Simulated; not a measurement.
CuCl2:

```
Cu Cl
1.0
     4.52065    0.00000    0.00000
     0.00000    4.52065    0.00000
     0.00000    0.00000    4.31771
Cu Cl
1 2
Direct
  0.00000 0.00000 0.00000
  0.00000 0.50000 0.00000
  0.50000 0.00000 0.00000
```

Measurements of this composition are mostly on another form, of space group No. 12.

| Quantity | Value |
| --- | --- |
| Program | unnamed code |
| Task | relaxation of cell and atoms |
| Functional | PBEsol |
| Potentials or basis | built-in PAW |
| Cutoff | 420 eV (not typed: the program's choice for these potentials) |
| k mesh | 6 × 6 × 6 |
| Occupations | fermi-dirac, width 0.05 eV |
| Spin | no spin polarisation |
| Hubbard terms | Cu d U = 3 eV |

At the start: volume 29.41 Å³/atom.

Problem. How do energy, volume and symmetry change on relaxing?

Solution. It ends after 10 steps and the volume is 30.14 Å³/atom (+2.5 %); space group P4/mmm (No. 123, to 0.05 Å).

The path:
```csv
step,energy change (eV),largest force (eV/Å),volume (Å³)
1,0.0000,0.0000,88.24
2,-0.0106,0.0000,87.23
3,-0.0144,0.0000,86.20
4,-0.0144,0.0000,86.35
5,-0.0145,0.0000,86.47
6,-0.0145,0.0000,87.62
7,-0.0144,0.0000,89.10
8,-0.0144,0.0000,90.72
9,-0.0144,0.0000,90.42
10,-0.0146,0.0000,90.42
```

Final structure:
```yaml
crystal:
  lattice:
    - [4.46503, 0.00000, 0.00000]
    - [0.00000, 4.46503, 0.00000]
    - [0.00000, 0.00000, 4.53555]
  atoms:
    - { symbol: Cu, position: [0.00000, 0.00000, 0.00000] }
    - { symbol: Cl, position: [0.00000, 0.50000, 0.00000] }
    - { symbol: Cl, position: [0.50000, 0.00000, 0.00000] }
```

Caveat: the plane-wave basis is chosen anew once the cell has moved, so the energies of steps on either side of that aren't comparable; this functional lacks dispersion, which binds the layers, so the pressure and a relaxed spacing across them are unreliable; an odd number of electrons without spin polarisation forces a metal; a magnetic or distorted state may lie lower; the run has no spin polarisation; U without spin polarisation on a metal has little footing; the PAW data sets come from PBE, with cores solved anew for the run's functional, which leaves a small shift of forces and pressure.

The PBEsol+U cell relaxation behind this (3 atoms in its input) took 56 s (wall time) on 2 threads of Intel Xeon at 2.5 GHz (Skylake/Cascade Lake), with a peak memory of 0.47 GiB. Command: `dft run input.yaml --threads 2 --pin off --max-ram 5632MiB --backend cpu --events-out ev --progress --plain --runs-dir out`. The host was shared with other jobs. The program was a development build.
